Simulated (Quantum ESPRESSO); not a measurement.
# BaO in Quantum ESPRESSO: the effect of functional

BaO:

```
Ba O
1.0
     0.00000    2.75000    2.75000
     2.75000    0.00000    2.75000
     2.75000    2.75000    0.00000
Ba O
1 1
Direct
  0.00000 0.00000 0.00000
  0.50000 0.50000 0.50000
```

Alike in all runs:

* Program: Quantum ESPRESSO 7.5
* Task: dielectric tensor
* Cutoff: 1143 eV
* Density cutoff: 4572 eV
* k mesh: 6 × 6 × 6, shifted
* Occupations: fermi-dirac, width 0.05 eV
* Spin: no spin polarisation

```tsv
functional	potentials or basis	pressure (GPa)	dielectric constant (mean)
LDA	PseudoDojo 0.4.1 SR LDA standard	?	?
PBE	PseudoDojo 0.4.1 SR PBE standard	3.8	4.25
PBEsol	PseudoDojo 0.4.1 SR PBEsol standard	0.3	4.32
WC	PseudoDojo 0.4.1 SR PBE standard	0.5	4.34
BLYP	PseudoDojo 0.4.1 SR PBE standard	7.2	4.11
AM05	PseudoDojo 0.4.1 SR PBE standard	1.4	4.30
```

Task: What does the run with functional LDA give?

Result: Pressure -2.1 GPa; dielectric constant 4.30 mean.

Caveats: this release of the barium file is off; the potentials were made for another functional, which shifts forces and pressure (some runs); the cell is more than 3 GPa from zero pressure, which shifts response properties (some runs).

Run times: 6 timed runs behind this (inputs of 2 atoms) took 2.5 to 3.7 min of wall time each (median 2.8 min), on one thread of AMD EPYC 7R43 (Zen 3). The hosts were shared, so the times are rough.
